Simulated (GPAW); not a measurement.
# MnAu (Pm-3m) in GPAW: further runs

The runs below take MnAu through relaxation of cell and atoms, with PBEsol.

Program: GPAW 26.7.0. These are calculated values, not measurements. Logs are shortened: lines on timing, memory, paths and dates and some standing lists are left out, and cuts for length are marked. The log counts tension as positive stress, the text compression.

## Step 1: Starting point

Symmetry: Pm-3m, No. 221, cubic system. Conventional cell: a = 3.208 Å, b = 3.208 Å, c = 3.208 Å, α = 90.00°, β = 90.00°, γ = 90.00°. Around Au (site symmetry m-3m) lie 8 Mn at 2.78 Å. Mn (site symmetry m-3m) has 8 Au at 2.78 Å as nearest neighbours.

The cell comes from a database or a generator and needn't be the stable form of this composition.

## Step 2: Relaxation of cell and atoms, PBEsol, collinear spin, ferromagnetic start, target pressure 10 GPa, at which the enthalpy is minimised

run.py reads:

```python
from ase import Atoms
from ase.filters import FrechetCellFilter
from ase.io import write
from ase.optimize import BFGS
from ase.units import GPa
from gpaw import GPAW, PW, setup_paths

setup_paths.insert(0, '.')

atoms = Atoms(['Au', 'Mn'],
              cell=[[3.20775807, 0.0, 0.0],
                    [0.0, 3.20775807, 0.0],
                    [0.0, 0.0, 3.20775807]],
              scaled_positions=[[0.0, 0.0, 0.0],
                                [0.5, 0.5, 0.5]],
              pbc=True)
atoms.set_initial_magnetic_moments([0.0, 4.0])

calc = GPAW(mode=PW(600),
            xc='PBEsol',
            kpts={'size': (8, 8, 8), 'gamma': True},
            occupations={'name': 'fermi-dirac', 'width': 0.05},
            nbands=26,
            convergence={'density': 1e-05, 'forces': 0.0001},
            maxiter=150,
            txt='gpaw.txt')
atoms.calc = calc
opt = BFGS(FrechetCellFilter(atoms, scalar_pressure=10 * GPa), trajectory='relax.traj', logfile='-')
done = opt.run(fmax=0.02, steps=60)
calc.write('gs.gpw')
write('result.traj', atoms)
print('Converged:', done)
print('Cell:', atoms.cell.cellpar().round(4))
print('Volume:', round(atoms.get_volume(), 4))
print(atoms.get_scaled_positions().round(5))
```

Potentials or basis: PAW data sets generated in the run's folder for this functional, pw.

Started as:

```
gpaw-setup -f PBEsol Au Mn
OMP_NUM_THREADS=1 python run.py
```

gpaw.txt:

```text
__  _  _
 | _ |_)|_||  |
 |__||  | ||/\| - 26.7.0

Input parameters:
  mode=PW(ecut=600.0),
  convergence={'density': 1e-05, 'forces': 0.0001},
  kpts=MonkhorstPack(size=(8, 8, 8), gamma=True),
  maxiter=150,
  nbands=26,
  occupations=Occupations(name='fermi-dirac', width=0.05),
  xc=XC(name='PBEsol')

Diagonalizing LCAO Hamiltonian
Converting LCAO to pw mode
   .-------.
  /|       |
 * |       |
 | |  Mn   |
 | .-------.
 |/       /
 Au------*

Atoms  # Å, Bohr magnetons
|   | symbol |        x |        y |        z |    initial magnetic moments |
|---|--------|----------|----------|----------|-----------------------------|
| 0 |     Au | 0.000000 | 0.000000 | 0.000000 | ( 0.0000,  0.0000,  0.0000) |
| 1 |     Mn | 1.603879 | 1.603879 | 1.603879 | ( 0.0000,  0.0000,  4.0000) |

Unit cell  # Å
| periodic |        x |        y |        z |  lengths |    angles |
|----------|----------|----------|----------|----------|-----------|
|      yes | 3.207758 | 0.000000 | 0.000000 | 3.207758 | 90.000000 |
|      yes | 0.000000 | 3.207758 | 0.000000 | 3.207758 | 90.000000 |
|      yes | 0.000000 | 0.000000 | 3.207758 | 3.207758 | 90.000000 |

Number of symmetries: 48
Symmetry operations  # r_c * U_cc + t_c -> r_c
|    | kind |            matrix            |
|----|------|------------------------------|
|  0 |  E   |  1, 0, 0,  0, 1, 0,  0, 0, 1 |
|  1 |  σ   |  1, 0, 0,  0, 1, 0,  0, 0,-1 |
|  2 |  σ   |  1, 0, 0,  0, 0, 1,  0, 1, 0 |
|  3 |  C4  |  1, 0, 0,  0, 0, 1,  0,-1, 0 |
|  4 |  C4  |  1, 0, 0,  0, 0,-1,  0, 1, 0 |
|  5 |  σ   |  1, 0, 0,  0, 0,-1,  0,-1, 0 |
|  6 |  σ   |  1, 0, 0,  0,-1, 0,  0, 0, 1 |
|  7 |  C2  |  1, 0, 0,  0,-1, 0,  0, 0,-1 |
|  8 |  σ   |  0, 1, 0,  1, 0, 0,  0, 0, 1 |
[... 250 lines left out ...]
Forces  # eV/Ang
|        x |        y |        z |
|----------|----------|----------|
|  0.00000 |  0.00000 |  0.00000 |  # Au   0
| -0.00000 | -0.00000 | -0.00000 |  # Mn   1

Interpolating wave functions to new cell
   .-------.
  /|       |
 * |       |
 | |  Mn   |
 | .-------.
 |/       /
 Au------*

Atoms  # Å, Bohr magnetons
|   | symbol |        x |        y |        z |    initial magnetic moments |
|---|--------|----------|----------|----------|-----------------------------|
[... 287 lines left out ...]
| 0 |     Au | 0.000000 | 0.000000 | -0.000000 | ( 0.0000,  0.0000,  0.0585) |
| 1 |     Mn | 1.540794 | 1.540794 |  1.540794 | ( 0.0000,  0.0000,  3.6823) |

Unit cell  # Å
| periodic |         x |         y |        z |  lengths |    angles |
|----------|-----------|-----------|----------|----------|-----------|
|      yes |  3.081588 | -0.000000 | 0.000000 | 3.081588 | 90.000000 |
|      yes | -0.000000 |  3.081588 | 0.000000 | 3.081588 | 90.000000 |
|      yes | -0.000000 |  0.000000 | 3.081588 | 3.081588 | 90.000000 |

Number of symmetries: 48
Symmetry operations  # r_c * U_cc + t_c -> r_c
|    | kind |            matrix            |
|----|------|------------------------------|
|  0 |  E   |  1, 0, 0,  0, 1, 0,  0, 0, 1 |
|  1 |  σ   |  1, 0, 0,  0, 1, 0,  0, 0,-1 |
|  2 |  σ   |  1, 0, 0,  0, 0, 1,  0, 1, 0 |
|  3 |  C4  |  1, 0, 0,  0, 0, 1,  0,-1, 0 |
|  4 |  C4  |  1, 0, 0,  0, 0,-1,  0, 1, 0 |
|  5 |  σ   |  1, 0, 0,  0, 0,-1,  0,-1, 0 |
|  6 |  σ   |  1, 0, 0,  0,-1, 0,  0, 0, 1 |
|  7 |  C2  |  1, 0, 0,  0,-1, 0,  0, 0,-1 |
|  8 |  σ   |  0, 1, 0,  1, 0, 0,  0, 0, 1 |
[... 261 lines left out ...]
Atoms  # Å, Bohr magnetons
|   | symbol |        x |        y |         z |    initial magnetic moments |
|---|--------|----------|----------|-----------|-----------------------------|
| 0 |     Au | 0.000000 | 0.000000 | -0.000000 | ( 0.0000,  0.0000,  0.0846) |
| 1 |     Mn | 1.550615 | 1.550615 |  1.550615 | ( 0.0000,  0.0000,  3.5495) |

Unit cell  # Å
| periodic |         x |         y |         z |  lengths |    angles |
|----------|-----------|-----------|-----------|----------|-----------|
|      yes |  3.101230 |  0.000000 |  0.000000 | 3.101230 | 90.000000 |
|      yes | -0.000000 |  3.101230 | -0.000000 | 3.101230 | 90.000000 |
|      yes | -0.000000 | -0.000000 |  3.101230 | 3.101230 | 90.000000 |

Number of symmetries: 48
Symmetry operations  # r_c * U_cc + t_c -> r_c
|    | kind |            matrix            |
|----|------|------------------------------|
|  0 |  E   |  1, 0, 0,  0, 1, 0,  0, 0, 1 |
|  1 |  σ   |  1, 0, 0,  0, 1, 0,  0, 0,-1 |
|  2 |  σ   |  1, 0, 0,  0, 0, 1,  0, 1, 0 |
|  3 |  C4  |  1, 0, 0,  0, 0, 1,  0,-1, 0 |
|  4 |  C4  |  1, 0, 0,  0, 0,-1,  0, 1, 0 |
|  5 |  σ   |  1, 0, 0,  0, 0,-1,  0,-1, 0 |
|  6 |  σ   |  1, 0, 0,  0,-1, 0,  0, 0, 1 |
|  7 |  C2  |  1, 0, 0,  0,-1, 0,  0, 0,-1 |
|  8 |  σ   |  0, 1, 0,  1, 0, 0,  0, 0, 1 |
[... 241 lines left out ...]
Stress tensor  # eV/Ang^3
|         x |         y |         z |
|-----------|-----------|-----------|
| -0.059585 |  0.000000 |  0.000000 |
|  0.000000 | -0.059585 | -0.000000 |
|  0.000000 | -0.000000 | -0.059585 |

Forces  # eV/Ang
|       x |        y |       z |
|---------|----------|---------|
| 0.00000 |  0.00000 | 0.00000 |  # Au   0
| 0.00000 | -0.00000 | 0.00000 |  # Mn   1

Interpolating wave functions to new cell

            Mn

       Au

Atoms  # Å, Bohr magnetons
|   | symbol |        x |        y |         z |    initial magnetic moments |
|---|--------|----------|----------|-----------|-----------------------------|
| 0 |     Au | 0.000000 | 0.000000 | -0.000000 | ( 0.0000,  0.0000,  0.0758) |
| 1 |     Mn | 1.549457 | 1.549457 |  1.549457 | ( 0.0000,  0.0000,  3.5731) |

Unit cell  # Å
| periodic |         x |         y |         z |  lengths |    angles |
|----------|-----------|-----------|-----------|----------|-----------|
|      yes |  3.098914 | -0.000000 | -0.000000 | 3.098914 | 90.000000 |
|      yes | -0.000000 |  3.098914 |  0.000000 | 3.098914 | 90.000000 |
|      yes | -0.000000 | -0.000000 |  3.098914 | 3.098914 | 90.000000 |

Number of symmetries: 48
Symmetry operations  # r_c * U_cc + t_c -> r_c
|    | kind |            matrix            |
|----|------|------------------------------|
|  0 |  E   |  1, 0, 0,  0, 1, 0,  0, 0, 1 |
|  1 |  σ   |  1, 0, 0,  0, 1, 0,  0, 0,-1 |
|  2 |  σ   |  1, 0, 0,  0, 0, 1,  0, 1, 0 |
|  3 |  C4  |  1, 0, 0,  0, 0, 1,  0,-1, 0 |
|  4 |  C4  |  1, 0, 0,  0, 0,-1,  0, 1, 0 |
|  5 |  σ   |  1, 0, 0,  0, 0,-1,  0,-1, 0 |
|  6 |  σ   |  1, 0, 0,  0,-1, 0,  0, 0, 1 |
|  7 |  C2  |  1, 0, 0,  0,-1, 0,  0, 0,-1 |
|  8 |  σ   |  0, 1, 0,  1, 0, 0,  0, 0, 1 |
[... 240 lines left out ...]
Stress tensor  # eV/Ang^3
|         x |         y |         z |
|-----------|-----------|-----------|
| -0.062353 |  0.000000 | -0.000000 |
|  0.000000 | -0.062353 | -0.000000 |
| -0.000000 | -0.000000 | -0.062353 |

Forces  # eV/Ang
|        x |        y |       z |
|----------|----------|---------|
| -0.00000 | -0.00000 | 0.00000 |  # Au   0
|  0.00000 |  0.00000 | 0.00000 |  # Mn   1

# Writing to gs.gpw (mode='')
```

Run time: 2.6 min. Hardware: 1 thread of Arm Neoverse V2, shared host; peak memory 0.3 GiB.

Results:

```yaml
Free_energy: -13.9721 eV
Relaxed_volume: 14.88 Å³/atom
Relaxed_cell: a = 3.099 Å, b = 3.099 Å, c = 3.099 Å, α = 90.00°, β = 90.00°, γ = 90.00°
Space_group_after_relaxing_to_0.05_Å: Pm-3m (No. 221)
Energy_change_on_relaxing_the_enthalpy_is_what_falls: +14.2 meV/atom
Ionic_steps: 5
Pressure_after_relaxing: 10.0 GPa
Band_gap_on_the_k_mesh: none (metal or under the smearing width)
Net_moment: 3.84 μB per cell
Site_moments: Au +0.08; Mn +3.57 μB
```

Step by step:
| step | energy change (eV) | largest force (eV/Å) | pressure (GPa) | volume (Å³) |
| --- | --- | --- | --- | --- |
| 1 | 0.0000 | 0.0000 | -5.16 | 33.01 |
| 2 | -0.0229 | 0.0000 | -1.32 | 31.92 |
| 3 | 0.0649 | 0.0000 | 13.47 | 29.26 |
| 4 | 0.0244 | 0.0000 | 9.55 | 29.83 |
| 5 | 0.0284 | 0.0000 | 9.99 | 29.76 |

Final structure:
```xyz
2
Lattice="3.0989 0.0000 0.0000 0.0000 3.0989 0.0000 0.0000 0.0000 3.0989" Properties=species:S:1:pos:R:3 pbc="T T T"
Au    0.0000    0.0000    0.0000
Mn    1.5495    1.5495    1.5495
```

Caveat: with these Cu and Au data sets, volumes or pressures lay over 1.5 % or 2 GPa off other programs in two to four cells of ten; each step starts from the last one's moments, so a moment once lost doesn't come back; the real-space grid changes only in steps as the cell moves.

## Step 3: Relaxation of cell and atoms, PBEsol, collinear spin, ferromagnetic start, target pressure 20 GPa, at which the enthalpy is minimised

run.py: that of step 2 with these lines changed.

```diff
@@ -27,3 +27,3 @@
 atoms.calc = calc
-opt = BFGS(FrechetCellFilter(atoms, scalar_pressure=10 * GPa), trajectory='relax.traj', logfile='-')
+opt = BFGS(FrechetCellFilter(atoms, scalar_pressure=20 * GPa), trajectory='relax.traj', logfile='-')
 done = opt.run(fmax=0.02, steps=60)
```

Potentials or basis: PAW data sets generated in the run's folder for this functional, pw.

Started as:

```
gpaw-setup -f PBEsol Au Mn
OMP_NUM_THREADS=1 python run.py
```

gpaw.txt:

```text
__  _  _
 | _ |_)|_||  |
 |__||  | ||/\| - 26.7.0

Input parameters:
  mode=PW(ecut=600.0),
  convergence={'density': 1e-05, 'forces': 0.0001},
  kpts=MonkhorstPack(size=(8, 8, 8), gamma=True),
  maxiter=150,
  nbands=26,
  occupations=Occupations(name='fermi-dirac', width=0.05),
  xc=XC(name='PBEsol')

Diagonalizing LCAO Hamiltonian
Converting LCAO to pw mode
   .-------.
  /|       |
 * |       |
 | |  Mn   |
 | .-------.
 |/       /
 Au------*

Atoms  # Å, Bohr magnetons
|   | symbol |        x |        y |        z |    initial magnetic moments |
|---|--------|----------|----------|----------|-----------------------------|
| 0 |     Au | 0.000000 | 0.000000 | 0.000000 | ( 0.0000,  0.0000,  0.0000) |
| 1 |     Mn | 1.603879 | 1.603879 | 1.603879 | ( 0.0000,  0.0000,  4.0000) |

Unit cell  # Å
| periodic |        x |        y |        z |  lengths |    angles |
|----------|----------|----------|----------|----------|-----------|
|      yes | 3.207758 | 0.000000 | 0.000000 | 3.207758 | 90.000000 |
|      yes | 0.000000 | 3.207758 | 0.000000 | 3.207758 | 90.000000 |
|      yes | 0.000000 | 0.000000 | 3.207758 | 3.207758 | 90.000000 |

Number of symmetries: 48
Symmetry operations  # r_c * U_cc + t_c -> r_c
|    | kind |            matrix            |
|----|------|------------------------------|
|  0 |  E   |  1, 0, 0,  0, 1, 0,  0, 0, 1 |
|  1 |  σ   |  1, 0, 0,  0, 1, 0,  0, 0,-1 |
|  2 |  σ   |  1, 0, 0,  0, 0, 1,  0, 1, 0 |
|  3 |  C4  |  1, 0, 0,  0, 0, 1,  0,-1, 0 |
|  4 |  C4  |  1, 0, 0,  0, 0,-1,  0, 1, 0 |
|  5 |  σ   |  1, 0, 0,  0, 0,-1,  0,-1, 0 |
|  6 |  σ   |  1, 0, 0,  0,-1, 0,  0, 0, 1 |
|  7 |  C2  |  1, 0, 0,  0,-1, 0,  0, 0,-1 |
|  8 |  σ   |  0, 1, 0,  1, 0, 0,  0, 0, 1 |
[... 250 lines left out ...]
Forces  # eV/Ang
|        x |        y |        z |
|----------|----------|----------|
|  0.00000 |  0.00000 |  0.00000 |  # Au   0
| -0.00000 | -0.00000 | -0.00000 |  # Mn   1

Interpolating wave functions to new cell
   .-------.
[... 315 lines left out ...]
|  4 |  C4  |  1, 0, 0,  0, 0,-1,  0, 1, 0 |
|  5 |  σ   |  1, 0, 0,  0, 0,-1,  0,-1, 0 |
|  6 |  σ   |  1, 0, 0,  0,-1, 0,  0, 0, 1 |
|  7 |  C2  |  1, 0, 0,  0,-1, 0,  0, 0,-1 |
|  8 |  σ   |  0, 1, 0,  1, 0, 0,  0, 0, 1 |
[... 261 lines left out ...]
Atoms  # Å, Bohr magnetons
|   | symbol |        x |         y |        z |    initial magnetic moments |
|---|--------|----------|-----------|----------|-----------------------------|
| 0 |     Au | 0.000000 | -0.000000 | 0.000000 | ( 0.0000,  0.0000,  0.1092) |
| 1 |     Mn | 1.527455 |  1.527455 | 1.527455 | ( 0.0000,  0.0000,  3.4477) |

Unit cell  # Å
| periodic |        x |         y |         z |  lengths |    angles |
|----------|----------|-----------|-----------|----------|-----------|
|      yes | 3.054909 |  0.000000 | -0.000000 | 3.054909 | 90.000000 |
|      yes | 0.000000 |  3.054909 | -0.000000 | 3.054909 | 90.000000 |
|      yes | 0.000000 | -0.000000 |  3.054909 | 3.054909 | 90.000000 |

Number of symmetries: 48
Symmetry operations  # r_c * U_cc + t_c -> r_c
|    | kind |            matrix            |
|----|------|------------------------------|
|  0 |  E   |  1, 0, 0,  0, 1, 0,  0, 0, 1 |
|  1 |  σ   |  1, 0, 0,  0, 1, 0,  0, 0,-1 |
|  2 |  σ   |  1, 0, 0,  0, 0, 1,  0, 1, 0 |
|  3 |  C4  |  1, 0, 0,  0, 0, 1,  0,-1, 0 |
|  4 |  C4  |  1, 0, 0,  0, 0,-1,  0, 1, 0 |
|  5 |  σ   |  1, 0, 0,  0, 0,-1,  0,-1, 0 |
|  6 |  σ   |  1, 0, 0,  0,-1, 0,  0, 0, 1 |
|  7 |  C2  |  1, 0, 0,  0,-1, 0,  0, 0,-1 |
|  8 |  σ   |  0, 1, 0,  1, 0, 0,  0, 0, 1 |
[... 242 lines left out ...]
Stress tensor  # eV/Ang^3
|         x |         y |         z |
|-----------|-----------|-----------|
| -0.120493 |  0.000000 | -0.000000 |
|  0.000000 | -0.120493 | -0.000000 |
| -0.000000 | -0.000000 | -0.120493 |

Forces  # eV/Ang
|       x |       y |        z |
|---------|---------|----------|
| 0.00000 | 0.00000 | -0.00000 |  # Au   0
| 0.00000 | 0.00000 |  0.00000 |  # Mn   1

Interpolating wave functions to new cell

            Mn

       Au

Atoms  # Å, Bohr magnetons
|   | symbol |        x |         y |        z |    initial magnetic moments |
|---|--------|----------|-----------|----------|-----------------------------|
| 0 |     Au | 0.000000 | -0.000000 | 0.000000 | ( 0.0000,  0.0000,  0.0963) |
| 1 |     Mn | 1.525996 |  1.525996 | 1.525996 | ( 0.0000,  0.0000,  3.5088) |

Unit cell  # Å
| periodic |         x |         y |         z |  lengths |    angles |
|----------|-----------|-----------|-----------|----------|-----------|
|      yes |  3.051991 | -0.000000 | -0.000000 | 3.051991 | 90.000000 |
|      yes | -0.000000 |  3.051991 | -0.000000 | 3.051991 | 90.000000 |
|      yes | -0.000000 | -0.000000 |  3.051991 | 3.051991 | 90.000000 |

Number of symmetries: 48
Symmetry operations  # r_c * U_cc + t_c -> r_c
|    | kind |            matrix            |
|----|------|------------------------------|
|  0 |  E   |  1, 0, 0,  0, 1, 0,  0, 0, 1 |
|  1 |  σ   |  1, 0, 0,  0, 1, 0,  0, 0,-1 |
|  2 |  σ   |  1, 0, 0,  0, 0, 1,  0, 1, 0 |
|  3 |  C4  |  1, 0, 0,  0, 0, 1,  0,-1, 0 |
|  4 |  C4  |  1, 0, 0,  0, 0,-1,  0, 1, 0 |
|  5 |  σ   |  1, 0, 0,  0, 0,-1,  0,-1, 0 |
|  6 |  σ   |  1, 0, 0,  0,-1, 0,  0, 0, 1 |
|  7 |  C2  |  1, 0, 0,  0,-1, 0,  0, 0,-1 |
|  8 |  σ   |  0, 1, 0,  1, 0, 0,  0, 0, 1 |
[... 240 lines left out ...]
Stress tensor  # eV/Ang^3
|         x |         y |         z |
|-----------|-----------|-----------|
| -0.124654 |  0.000000 | -0.000000 |
|  0.000000 | -0.124654 | -0.000000 |
| -0.000000 | -0.000000 | -0.124654 |

Forces  # eV/Ang
|       x |        y |       z |
|---------|----------|---------|
| 0.00000 | -0.00000 | 0.00000 |  # Au   0
| 0.00000 | -0.00000 | 0.00000 |  # Mn   1

# Writing to gs.gpw (mode='')
```

stdout:

```text
Step          Energy          fmax
BFGS:    0       -9.881726        2.591291
BFGS:    1      -10.125806        1.782938
BFGS:    2      -10.282551        0.618256
BFGS:    3      -10.299867        0.061823
BFGS:    4      -10.300036        0.002504
Converged: True
Cell: [ 3.052  3.052  3.052 90.    90.    90.   ]
Volume: 28.4282
[[0.  0.  0. ]
 [0.5 0.5 0.5]]
```

Wall time 2.7 min (1 thread of Arm Neoverse V2, shared host); peak memory 0.28 GiB.

What came out:

| Quantity | Value |
| --- | --- |
| Free energy | -13.8487 eV |
| Relaxed volume | 14.21 Å³/atom |
| Relaxed cell | a = 3.052 Å, b = 3.052 Å, c = 3.052 Å, α = 90.00°, β = 90.00°, γ = 90.00° |
| Space group after relaxing (to 0.05 Å) | Pm-3m (No. 221) |
| Energy change on relaxing (the enthalpy is what falls) | +76.2 meV/atom |
| Ionic steps | 5 |
| Pressure after relaxing | 20.0 GPa |
| Band gap on the k mesh | none (metal or under the smearing width) |
| Net moment | 3.79 μB per cell |
| Site moments | Au +0.10; Mn +3.50 μB |

The path:
```tsv
step	energy change (eV)	largest force (eV/Å)	pressure (GPa)	volume (Å³)
1	0.0000	0.0000	-5.16	33.01
2	-0.0224	0.0000	1.70	31.22
3	0.2699	0.0000	27.17	27.62
4	0.1422	0.0000	19.31	28.51
5	0.1523	0.0000	19.97	28.43
```

Final structure:
```
CELL_PARAMETERS angstrom
3.05199 0.00000 0.00000
0.00000 3.05199 0.00000
0.00000 0.00000 3.05199
ATOMIC_POSITIONS crystal
Au 0.00000 0.00000 0.00000
Mn 0.50000 0.50000 0.50000
```

Caveat: with these Cu and Au data sets, volumes or pressures lay over 1.5 % or 2 GPa off other programs in two to four cells of ten; each step starts from the last one's moments, so a moment once lost doesn't come back; the real-space grid changes only in steps as the cell moves. The run has no spin-orbit coupling, so splittings on Au are missing.

(Part 1 of 2 ends here.)
